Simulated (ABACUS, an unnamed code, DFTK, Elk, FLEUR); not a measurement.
**BN: energy against volume and a worked fit**

```xyz
2
Lattice="0.0000 1.8130 1.8130 1.8130 0.0000 1.8130 1.8130 1.8130 0.0000" Properties=species:S:1:pos:R:3 pbc="T T T"
N     0.9065    0.9065    0.9065
B     0.0000    0.0000    0.0000
```

The cell is a database's computed one, not the measured one.

The cell was scaled at fixed shape and fractions and run with the unnamed code, unnamed-code PAW (earlier soft set), cutoff 420 eV; PBE, k mesh 13 × 13 × 13 on the cell of 2 atoms, fermi-dirac occupations of 0.05 eV, no spin polarisation, no spin-orbit coupling. Energies are those that the program minimises, any entropy of the smearing included.

```csv
V (Å³/atom),energy over the lowest row (meV/atom)
5.6017,25.90
5.7209,10.82
5.8401,2.40
5.9593,0.00
6.0785,3.13
6.1977,?
6.3168,23.86
```

**Question.** Fit the third-order Birch-Murnaghan form, give V0, B0 and B′, and predict the energy left open.

**Answer.** With y = (V0/V)^(2/3), E = E0 + (9 V0 B0/16) [(y - 1)³ B′ + (y - 1)² (6 - 4y)]. Least squares through the rows shown give V0 = 5.9495 Å³/atom, E0 = -0.01 meV, B0 = 371.1 GPa (1 eV/Å³ = 160.218 GPa) and B′ = 3.77, with a largest miss of 0.01 meV. At V = 6.1977 the form with these constants gives 11.23 meV; the run gave 11.22 meV an atom. Other set-ups at this level, from all their volumes (Å³/atom, GPa): ABACUS, PseudoDojo NC SR 0.4.1 PBE standard, plane waves: V0 5.947, B0 371.2; DFTK, PseudoDojo SR PBE 0.4.1 standard (PBE): V0 5.947, B0 371.2; Elk, all-electron APW+lo, large basis: V0 5.955, B0 372.1; FLEUR, all-electron, FLAPW: V0 5.953, B0 370.9. Measured volume: 5.905 Å³/atom at 300 K (a printed reference work), so the fit lies +0.8 % from it. The runs are for a static lattice.

Wall time of the runs with 2 atoms in the input, where recorded: PBE equation of state in the unnamed code, 6.6 s on one thread. Each time covers all that its run computed. The hosts were shared with other jobs. The unnamed code was a development build.
